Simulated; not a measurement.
**C: relaxed-ion elastic tensor**

Method: DFT PBE+D3(BJ), scalar-relativistic, plane waves, PAW. Cutoff 420 eV, 18×18×6 k-points (Γ-centred), Fermi-Dirac smearing of 0.15 eV. No spin polarisation.

Equilibrium structure at this level:
```yaml
crystal:
  lattice:
    - [2.46498, 0.00000, 0.00000]
    - [-1.23249, 2.13474, 0.00000]
    - [0.00000, 0.00000, 6.73843]
  atoms:
    - { symbol: C, position: [0.00000, 0.00000, 0.00250] }
    - { symbol: C, position: [0.00000, 0.00000, 0.50250] }
    - { symbol: C, position: [0.33333, 0.66667, 0.00250] }
    - { symbol: C, position: [0.66667, 0.33333, 0.50250] }
```

In a metal, frequencies and elastic constants depend on the k mesh and the smearing, soft modes and shear constants most.

Question: Give the relaxed-ion elastic constants (GPa, Voigt order xx yy zz yz xz xy, on the axes of the cell above).

Answer:
C11 = 1041.0, C12 = 184.9, C13 = -7.2, C22 = 1041.0, C23 = -7.2, C33 = 31.1, C44 = 3.3, C55 = 3.3, C66 = 428.0 GPa; the others vanish.

Question: Is the crystal stable against homogeneous strain?

Answer: Too close to call: the least eigenvalue is 3.3 GPa, within what the k mesh leaves open in a metal.

The bands only touch here, so at this level the crystal is a zero-gap semiconductor or semimetal, not an ordinary metal.

Cost: 1 run of about 0.8 core-minutes, on AMD EPYC 9R45 (Zen 5) (shared hosts).